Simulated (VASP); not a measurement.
Wanted: the native input for a VASP 6.6.1 run.

| Item | Value |
| --- | --- |
| Task | single point |
| Functional | PBE |
| Potentials or basis | VASP PAW PBE potentials, release 64 (Bi_d, Gd) |
| Cutoff | 520 eV |
| k mesh | 7 × 7 × 7 |
| Occupations | fermi-dirac, width 0.05 eV |
| Spin | collinear spin, ferromagnetic start |
| Starting moments | [0.0, 7.0] μB |
| Further INCAR settings | ALGO = Normal; EDIFF = 1e-07; NBANDS = 28 |

The structure of GdBi lies in POSCAR:

```
GdBi
1.0
    0.0000000000      3.1941487437      3.1941487437
    3.1941487437      0.0000000000      3.1941487437
    3.1941487437      3.1941487437      0.0000000000
Bi Gd
1 1
Direct
    0.5000000000      0.5000000000      0.5000000000
    0.0000000000      0.0000000000      0.0000000000
```

The cell is a database's computed one.

The input as run:

INCAR

```
SYSTEM = GdBi
PREC = Accurate ; ENCUT = 520
EDIFF = 1E-7 ; ISMEAR = -1
SIGMA = 0.05 ; LREAL = .False.
LASPH = .True. ; NELM = 120
ALGO = Normal ; ISIF = 2
LWAVE = .False. ; LCHARG = .False.
ISPIN = 2 ; MAGMOM = 0 7
LORBIT = 11 ; LMAXMIX = 6
GGA = PE ; NBANDS = 28
```

KPOINTS

```
Automatic mesh
0
Gamma
  7 7 7
  0 0 0
```

Potentials or basis: VASP PAW PBE potentials, release 64 (Bi_d, Gd).

Run with:

```bash
$ cat potpaw_PBE.64/Bi_d/POTCAR potpaw_PBE.64/Gd/POTCAR > POTCAR
$ mpirun -np 1 vasp_std > vasp.out
```

It gave:

```json
{"Pressure": "0.4 GPa", "Band gap on the k mesh": "none (metal or under the smearing width)", "Net moment": "6.99 μB per cell", "Site moments": "Bi -0.05; Gd +6.77 μB", "Valence electrons inside the program's atomic spheres": "Bi 13.05; Gd 15.17"}
```

Caveat: spin-orbit coupling is left out, which moves the levels of the heavy elements; without U or exact exchange the f levels are misplaced, which can shift volumes.

It took 2.4 min on 1 thread of Intel(R) Xeon(R) 6975P-C (Granite Rapids), on a shared host, peak memory 0.29 GiB.
